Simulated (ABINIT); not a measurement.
Runs of ABINIT 10.8.3 (patched build) on Cu3Pd. The structure is cubic, space group Pm-3m (No. 221). Conventional cell: a = 3.690 Å, b = 3.690 Å, c = 3.690 Å, α = 90.00°, β = 90.00°, γ = 90.00°. Pd (site symmetry m-3m) has 12 Cu at 2.61 Å as nearest neighbours. Cu (site symmetry 4/mmm) has 4 Pd at 2.61 Å and 8 Cu at 2.61 Å as nearest neighbours. 

```tsv
level	gap on the mesh (eV)	pressure (GPa)
LDA	none	-10.2
PBEsol	none	(a)
AM05	none	-5.3
BLYP	none	13.0
```

Alike in all rows: task band structure; potentials or basis JTH PAW PBE v2.0; no spin polarisation; cell as given; k mesh 7 × 7 × 7; cutoff (eV) 844; smearing fermi-dirac 0.05 eV.

Problem. Fill in the values left out.

Solution. (a) -4.9.

Caveats: the PAW data sets were made with another functional, which shifts forces and pressure a little.

A k mesh can miss the band edges, and the runs leave out spin-orbit coupling on Pd.

A gap of «none» marks a metal or a gap under the smearing width.

Wall times with 4 atoms in the input: LDA band structure, 7.1 min; PBEsol band structure, 7.4 min; AM05 band structure, 7.7 min; BLYP band structure, 8.3 min. They ran on one thread of Arm Neoverse V2. The times give a sense of scale, and aren't a controlled comparison. The hosts were shared, so the times are rough.
